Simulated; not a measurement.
**Mn3GaC: a prediction, then the measurements**

Theory: DFT PBE, scalar-relativistic, plane waves, PAW.

Settings: cutoff 420 eV, Γ-centred mesh 10×10×10 on the computed 5-atom cell, Gaussian smearing of 0.10 eV; collinear spin from starting moments 1.34 1.34 1.34 0 -0.12 μB.

Relaxed structure, symmetry kept:

```cif
data_structure
_symmetry_space_group_name_H-M 'Pm-3m'
_symmetry_Int_Tables_number 221
_cell_length_a 3.8060
_cell_length_b 3.8060
_cell_length_c 3.8060
_cell_angle_alpha 90.000
_cell_angle_beta 90.000
_cell_angle_gamma 90.000
_cell_volume 55.13
loop_
_atom_site_label
_atom_site_type_symbol
_atom_site_symmetry_multiplicity
_atom_site_Wyckoff_symbol
_atom_site_fract_x
_atom_site_fract_y
_atom_site_fract_z
_atom_site_occupancy
Mn1 Mn 3 c 0.00000 0.50000 0.50000 1
Ga1 Ga 1 a 0.00000 0.00000 0.00000 1
C1 C 1 b 0.50000 0.50000 0.50000 1
```

| Property | Result |
| --- | --- |
| Space group | Pm-3m (No. 221) |
| Volume per atom | 11.03 Å³ |
| Formation energy from the elements' standard states (uncorrected) | -0.104 eV/atom |
| Kohn–Sham band gap | none (metal) |
| Density of states at the Fermi level | 3.27 states/eV per cell |
| Löwdin character within 0.5 eV of the Fermi level | Mn 3d 93 % |
| Total moment | 4.04 μB per cell |
| Site moments (μB; atoms counted from 1 over the whole cell) | Mn (atom 1) 1.22, Mn (atom 2) 1.22, Mn (atom 3) 1.22, Ga (atom 4) -0.08, C (atom 5) -0.11 |

Only this magnetic start was tried.

**The experiment to reproduce.**

From “Mechanism of magnetostructural transformation in multifunctional Mn3GaC”, 2017, arxiv:1708.09554, for a powder of Mn3GaC at 291 K: lattice constant a 3.896 Å.

Against the measured lattice constant a of Mn3GaC, 3.896 Å (291 K; powder; quoted in the paper above), the calculated 3.806 Å is off by -2.3 %. The calculation is for 0 K without zero-point motion.

Cost: 12 of the runs behind this (inputs of 4 to 29 atoms) needed 2.5 s to 2.3 min of wall time each (median 28 s), on 1 to 10 threads of Arm Neoverse V1 or Intel Xeon Platinum 8259CL (Skylake/Cascade Lake), where recorded. Among them: PBE single point (7 runs), 26 to 34 s each on one thread; PBE cell relaxation, 63 s on one thread. Launch command of the longest: `dft run input.yaml --threads 1 --pin off --max-ram 2560MiB --backend cpu --events-out ev --progress --plain --runs-dir out`. This isn't a like-for-like benchmark. Some hosts were shared, so the times are rough. The program was a development build.
